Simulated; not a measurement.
# Ti5Al2C3: pressure against volume

Ti5Al2C3, R-3m, a = 3.064 Å, c = 48.520 Å. The structure is a Materials Project entry; whether it is the stable form wasn't checked. The program: r2SCAN, PAW, 500 eV, Γ-centred 12×12×12 mesh on 10 atoms, Gaussian smearing 0.10 eV; no spin polarisation. Shape and atoms are relaxed at each volume; pressure is positive in compression.

```
V (Å³/atom) P (GPa)
     11.963        ?
     12.358    11.14
     12.752     5.12
     13.146     0.00
     13.541    -4.36
     13.935    -8.06
```

Take V0 = 13.146 Å³/atom, fit the third-order Birch–Murnaghan form to the other rows, and predict the missing pressure.

With the Eulerian strain f = ½[(V0/V)^(2/3) − 1] and y = P/[3f(1 + 2f)^(5/2)], the form is the line y = B0 + 1.5 B0 (B0′ − 4) f. Rows (f, y): 0.02104, 159.2; 0.01025, 158.3; -0.00977, 156.3; -0.01906, 155.3. Means f = 0.0006150, y = 157.28; Σ(Δf)² = 0.001005, ΣΔfΔy = 0.09818; the slope is their ratio. y = 157.2 + 97.69 f GPa, so B0 = 157.2 GPa and B0′ = 4 + 2 × (97.69)/(3 × 157.2) = 4.41. At V = 11.963, f = 0.03244, y = 160.37 and P = 18.26 GPa. The run gave 18.18 GPa, so the fit is 0.08 GPa too high, a small miss on the scale of the series. The form still works here, 25 % of the fitted range beyond its end.

The pressure rises faster on compression than it falls on expansion, the normal signature of an anharmonic binding curve: short-range repulsion steepens as the atoms are pushed together, while the bonds soften as they are stretched. B0′ slightly above 4 expresses the same stiffening. A bulk modulus of 157.2 GPa fits a MAX phase, in which stiff carbide slabs, held by covalent Ti d–C p bonds with some ionic character, alternate with more compliant Ti–Al contacts. The aluminium layers probably make the compound softer than binary TiC.

The small overshoot at the smallest volume would be consistent with a weak higher-order term in the strain, but a single held-out point can't separate that from numerical error in the pressures. The smooth response gives no sign of an abrupt structural or electronic change over the sampled compression, though it doesn't establish phase stability under pressure. Nor does the volume curve show how the strain is shared between the a and c axes, which would be needed to test the layer picture directly.

Run times: 5 of the runs behind this (r2SCAN fixed-volume relaxation; inputs of 10 atoms) took 2.9 to 3.6 min of wall time each (median 3.1 min), on 2 threads of Intel Xeon 6975P-C (Granite Rapids). Launch command: `dft run input.yaml --threads 2 --pin off --max-ram 5120MiB --backend cpu --events-out ev --progress --plain --runs-dir out`. The hosts were shared, so the times are rough. The program was a development build.
